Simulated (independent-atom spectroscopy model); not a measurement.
# Mo₃P: electron backscattering and penetration

Material: Mo₃P, density 9.155 g/cm³ (from a cell in the Crystallography Open Database). Monte Carlo simulation with 6000 electron tracks, free-atom Dirac elastic cross sections and the Joy-Luo stopping power; no straggling, secondaries or channelling.

Input settings:

```yaml
task: "sem"
elements: ["Mo", "P"]
counts: [3, 1]
density: 9.155   # g/cm^3
beam_energy: [2, 20, 25]   # keV
tilt: 60   # deg
```

Beam tilt 60° from the normal.

| beam (keV) | backscatter coefficient | mean exit energy / beam energy | depth holding 99 % of tracks (nm) | median deposition depth (nm) | radius holding 90 % of exits (nm) |
| --- | --- | --- | --- | --- | --- |
| 2 | 0.52 | 0.74 | 27 | 5.8 | 16 |
| 20 | 0.54 | 0.80 | 930 | 240 | 550 |
| 25 | 0.55 | 0.80 | 1300 | 350 | 780 |

Run: 1.3 s of CPU time on 1 thread of Intel(R) Xeon(R) Processor @ 2.60GHz (shared host), peak memory 0.87 GiB.
